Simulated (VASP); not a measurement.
Crystal: Fe2O3 (Hematite).

```
CELL_PARAMETERS angstrom
2.51900 1.45435 4.59067
-2.51900 1.45435 4.59067
0.00000 -2.90869 4.59067
ATOMIC_POSITIONS crystal
Fe 0.35530 0.35530 0.35530
Fe 0.14470 0.14470 0.14470
Fe 0.64470 0.64470 0.64470
Fe 0.85530 0.85530 0.85530
O 0.55590 0.25000 0.94410
O 0.25000 0.94410 0.55590
O 0.94410 0.55590 0.25000
O 0.44410 0.75000 0.05590
O 0.75000 0.05590 0.44410
O 0.05590 0.44410 0.75000
```

Base run:

| Item | Value |
| --- | --- |
| Program | VASP 6.6.1 |
| Functional | BLYP |
| Potentials or basis | VASP PAW PBE potentials, release 64 (Fe, O) |
| Cutoff | 520 eV |
| k mesh | 7 × 7 × 7 |
| Occupations | fermi-dirac, width 0.05 eV |
| Spin | collinear spin, ferromagnetic start |
| Starting moments | [3.0, 3.0, 3.0, 3.0, 0.0, 0.0, 0.0, 0.0, 0.0, 0.0] μB |

Its results: net moment 8.60 μB per cell; site moments Fe +2.10; O +0.04 μB.

Question: The run is repeated on the same cell with these changes: functional from BLYP to PBE; further incar settings from ALGO = Fast; EDIFF = 1e-06 to ALGO = Fast; EDIFF = 1e-06; NBANDS = 49. What comes out?

Answer: Net moment 13.54 μB per cell; site moments Fe +3.03; O +0.13 μB.

Caveats: only a ferromagnetic start was run, and an antiferromagnetic order may lie lower in energy.

Not every run made on this cell is shown here.

Wall-clock times with 10 atoms in the input: BLYP band structure, 21 min on one MPI rank of Intel Xeon 6975P-C (Granite Rapids); PBE band structure, 22 min on one MPI rank of Intel Xeon Platinum 8488C (Sapphire Rapids). Launch command: `mpirun -np 1 vasp_std > vasp.out`. This isn't a like-for-like benchmark. The hosts were shared with other jobs.
